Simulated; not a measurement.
The system is Eu.

```
Eu
1.0
    -2.30300    2.30300    2.30300
     2.30300   -2.30300    2.30300
     2.30300    2.30300   -2.30300
Eu
1
Direct
  0.00000 0.00000 0.00000
```

Base run:

* Program: an electronic-structure code
* Functional: LDA
* Potentials or basis: all-electron LAPW, scalar-relativistic
* Cutoff: 158 eV
* Density cutoff: 631 eV
* Basis error allowed: 0.001 eV/atom
* k mesh: 8 × 8 × 8
* Occupations: fermi-dirac, width 0.05 eV
* Spin: collinear spin, ferromagnetic start
* Starting moments: [7.0] μB

Its results: pressure -3.5 GPa; net moment 7.29 μB per cell; site moments Eu +7.15 μB.

Question: After a change of settings the same cell gave: pressure -1.1 GPa; net moment 7.75 μB per cell; site moments Eu +7.43 μB. Which change was it?
A. functional from LDA to PBEsol
B. functional from LDA to PBE
C. functional from LDA to r2SCAN
D. functional from LDA to PBEsol; potentials or basis from all-electron LAPW, scalar-relativistic to all-electron PAW datasets made for the crystal

Answer: C.

Caveats: an open f shell can end in a state above the lowest.

Not every run made on this cell is shown here.

Run times: 12 timed runs behind this needed 3 to 12 s of wall time each (median 5.3 s), on 2 threads of various AMD EPYC, Arm Neoverse and Intel Xeon processors. For example: LDA band structure, 3 s; r2SCAN band structure, 8.5 s. This isn't a like-for-like benchmark. The hosts were shared, so the times are rough. The program was a development build.
